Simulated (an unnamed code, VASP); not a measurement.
## YN: VASP beside the unnamed code

The input INCAR:

```
PREC = Accurate ; ENCUT = 520
EDIFF = 1E-7 ; ISMEAR = -1
SIGMA = 0.05 ; LREAL = F
LASPH = T ; NELM = 60
ALGO = Normal ; ISIF = 2
LWAVE = F ; LCHARG = T
GGA = PE ; LELF = T
LVHAR = T ; NBANDS = 15
```

The input KPOINTS:

```
regular mesh
0
Gamma
  9 9 9
```

Contents of POSCAR:

```
YN
1.0
    0.0000000000      2.6479930000      2.6479930000
    2.6479930000      0.0000000000      2.6479930000
    2.6479930000      2.6479930000      0.0000000000
Y N
1 1
Direct
    0.0000000000      0.0000000000      0.0000000000
    0.2500000000      0.2500000000      0.2500000000
```

input.yaml

```yaml
crystal:
  lattice:
    - [0.0, 2.647993, 2.647993]
    - [2.647993, 0.0, 2.647993]
    - [2.647993, 2.647993, 0.0]
  atoms:
    - { symbol: "Y", position: [0.0, 0.0, 0.0] }
    - { symbol: "N", position: [0.25, 0.25, 0.25] }
hamiltonian:
  xc: pbe
  pseudopotentials: { kind: paw }
kpoints:
  mp_grid: { grid: [9, 9, 9] }
scf:
  occupations: { method: fermi_dirac, width: 0.05 }
output:
  forces: true
  stress: true
  eigenvalues: true
```

The cell comes from a database or a generator and needn't be the stable form of this composition.

Alike in both runs: task single point; functional PBE; k mesh 9 × 9 × 9; occupations fermi-dirac, width 0.05 eV; no spin polarisation.

```csv
,VASP,unnamed code
version,VASP 6.6.1,unnamed code
potentials or method,"VASP PAW PBE potentials, release 64 (Y_sv, N)",unnamed-code PAW
plane-wave cutoff (eV),520,420
valence electrons in the cell,16,16
```

```tsv
	VASP	unnamed code	unnamed code less VASP
gap on the k mesh at the Fermi level (eV)	2.08	2.10	+0.014
least direct gap on the mesh (eV)	2.32	2.32	+0.003
pressure (GPa)	-1.2	-1.1	+0.14
```

Caveats: an odd mesh through Γ misses points on the zone boundary, where band edges often lie (VASP); odd divisions of the mesh miss points on the zone boundary, where band edges often lie, so the gap on the mesh can be too wide (unnamed code). As with any semilocal functional, this PBE gap is likely too small.

Cost of the runs:

- unnamed code: 2.8 s of wall time on 2 threads of an AMD EPYC (Zen 3), started by `dft run input.yaml --threads 2 --pin off --max-ram 5120MiB --backend cpu --events-out ev --progress --plain --runs-dir out`.

Each time is that of a single run on a host shared with other jobs, which can slow it. A time includes anything else that the run computed. The unnamed code was a development build.
